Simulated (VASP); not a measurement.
The system is BaVO3.

```xyz
5
Lattice="3.9825 0.0000 0.0000 0.0000 3.9825 0.0000 0.0000 0.0000 3.9825" Properties=species:S:1:pos:R:3 pbc="T T T"
Ba    0.0000    0.0000    0.0000
V     1.9912    1.9912    1.9912
O     1.9912    1.9912    0.0000
O     0.0000    1.9912    1.9912
O     1.9912    0.0000    1.9912
```

The cell comes from a database or a generator and needn't be the stable form of this composition.

| Property | Result |
| --- | --- |
| Program | VASP 6.6.1 |
| Task | single point |
| Functional | PBE |
| Potentials or basis | VASP PAW PBE potentials, release 64 (Ba_sv, V_sv, O) |
| Cutoff | 520 eV |
| k mesh | 7 × 7 × 7 |
| Occupations | fermi-dirac, width 0.05 eV |
| Spin | collinear spin, ferromagnetic start |
| Starting moments | [0.0, 2.0, 0.0, 0.0, 0.0] μB |

On this cell: pressure -2.4 GPa; largest force zero by symmetry; net moment 0.00 μB per cell; band gap on the k mesh none (metal or under the smearing width).

The same run follows on a disturbed copy (atoms moved at random, drawn with an rms of 0.05 Å):

```
Ba V O
1.0
     3.98249    0.00000    0.00000
     0.00000    3.98249    0.00000
     0.00000    0.00000    3.98249
Ba V O
1 1 3
Direct
  0.99520 0.99685 0.01015
  0.50748 0.49699 0.50017
  0.50145 0.49226 0.99272
  0.99745 0.49350 0.48084
  0.50370 0.99526 0.49018
```

What changes?

The energy (extrapolated to zero smearing) moves by +7.9 meV/atom; pressure -1.9 GPa; largest force 0.581 eV/Å; net moment 0.00 μB per cell; band gap on the k mesh none (metal or under the smearing width).

Forces in eV/Å, atoms in the order of the input:
```
Ba   0.235 -0.050 -0.456
V   -0.135 -0.083 -0.159
O   -0.023  0.129 -0.254
O    0.012  0.095  0.573
O   -0.089 -0.090  0.296
```

Stress tensor (GPa, compression positive):
```
-1.83  0.00 -0.05
 0.00 -1.90  0.07
-0.05  0.07 -1.95
```

Caveats: semilocal functionals often make such compounds metallic where correlation or magnetic order opens a gap, which also shifts bond lengths.

Run times: of two timed runs behind this (PBE single point; inputs of 5 atoms), the shorter took 48 s of wall time and the longer 6.8 min, on one MPI rank of AMD EPYC 9R45 (Zen 5). Launch command: `mpirun -np 1 vasp_std > vasp.out`. The hosts were shared with other jobs.
